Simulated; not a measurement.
## Pd under changes of volume

One of the cells (14.750 Å³/atom); the others are scaled copies at fixed shape and fractional positions:

```xyz
1
Lattice="0.0000 1.9465 1.9465 1.9465 0.0000 1.9465 1.9465 1.9465 0.0000" Properties=species:S:1:pos:R:3 pbc="T T T"
Pd    0.0000    0.0000    0.0000
```

```yaml
Program: an electronic-structure code
Functional: r2SCAN
Potentials_or_basis: all-electron LAPW, scalar-relativistic
Cutoff: 266 eV (chosen from the basis error)
Basis_error_allowed: 0.001 eV/atom
k_mesh: 12 × 12 × 12
Occupations: fermi-dirac, width 0.05 eV
Spin: no spin polarisation
```

```csv
volume (Å³/atom),energy over the lowest point (meV/atom),pressure (GPa)
13.865,48.29,16.5
14.160,23.18,11.1
14.455,7.50,6.3
14.750,?,?
15.045,0.00,-1.6
15.340,6.30,-4.9
15.635,18.22,-7.7
```

**Question.** What does the run at 14.750 Å³/atom give?

**Answer.** Energy over the lowest point 0.08 meV/atom; pressure 2.1 GPa.

Worked out: A Birch-Murnaghan fit of order 3 (a polynomial in V^(-2/3)) to the other rows has its minimum at 14.90 Å³/atom with B0 = V·E''(V) = 187 GPa and B' = 5.5. It gives 0.11 meV/atom at 14.750 Å³/atom, against the run's 0.08, and -dE/dV = 2.0 GPa, against 2.1.

Energies are extrapolated to zero smearing.

Timing: 5 timed runs behind this (r2SCAN single point) took 6.4 to 6.5 s of wall time each (median 6.4 s), on one thread of Arm Neoverse V2. Launch command: `dft run input.yaml --threads 1 --pin off --max-ram 3072MiB --backend cpu --events-out ev --progress --plain --runs-dir out`. The hosts were shared, and the program was a development build.
